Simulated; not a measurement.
## Where the states of BaSn$_{2}$ lie

```yaml
crystal:
  lattice:
    - [4.65200, 0.00000, 0.00000]
    - [-2.32600, 4.02875, 0.00000]
    - [0.00000, 0.00000, 5.54600]
  atoms:
    - { symbol: Ba, position: [0.00000, 0.00000, 0.50000] }
    - { symbol: Sn, position: [0.66667, 0.33333, 0.89694] }
    - { symbol: Sn, position: [0.33333, 0.66667, 0.10306] }
```

Structure: COD 8102994, as refined from experiment and not relaxed.

No spin–orbit coupling, which matters for the heavy atoms here.

These are results of DFT, LDA, all-electron LAPW, scalar-relativistic, not measurements.

Numerical set-up: a Γ-centred 8×8×6 k mesh, Fermi–Dirac smearing of 0.08 eV, basis error target 0.5 meV/atom, no spin polarisation.

States per eV and cell, averaged over 0.6 eV, from -10.0 to 3.0 eV, with energies (bin centres) from the Fermi level; empty bins are left out. 

```json
{"E (eV)": "-9.8", "total": "0.19"}
{"E (eV)": "-9.2", "total": "0.95"}
{"E (eV)": "-8.6", "total": "1.34"}
{"E (eV)": "-8.0", "total": "0.85"}
{"E (eV)": "-7.4", "total": "0.12"}
{"E (eV)": "-6.8", "total": "1.15"}
{"E (eV)": "-6.2", "total": "0.80"}
{"E (eV)": "-5.6", "total": "0.64"}
{"E (eV)": "-5.0", "total": "0.52"}
{"E (eV)": "-4.4", "total": "0.10"}
{"E (eV)": "-3.8", "total": "0.05"}
{"E (eV)": "-3.2", "total": "1.23"}
{"E (eV)": "-2.6", "total": "2.10"}
{"E (eV)": "-2.0", "total": "3.04"}
{"E (eV)": "-1.4", "total": "1.96"}
{"E (eV)": "-0.8", "total": "1.43"}
{"E (eV)": "-0.2", "total": "0.21"}
{"E (eV)": "0.4", "total": "0.91"}
{"E (eV)": "1.0", "total": "2.84"}
{"E (eV)": "1.6", "total": "3.12"}
{"E (eV)": "2.2", "total": "4.45"}
{"E (eV)": "2.8", "total": "3.31"}
```

Time and hardware: the run behind this (3 atoms in its input) needed 1.9 min of wall time on one thread of Arm Neoverse V1, with a peak memory of 0.57 GiB. Command: `dft run input.yaml --threads 1 --pin off --max-ram 4096MiB --backend cpu --events-out ev --progress --plain --runs-dir out`. The host was shared with other jobs. The program was a development build.
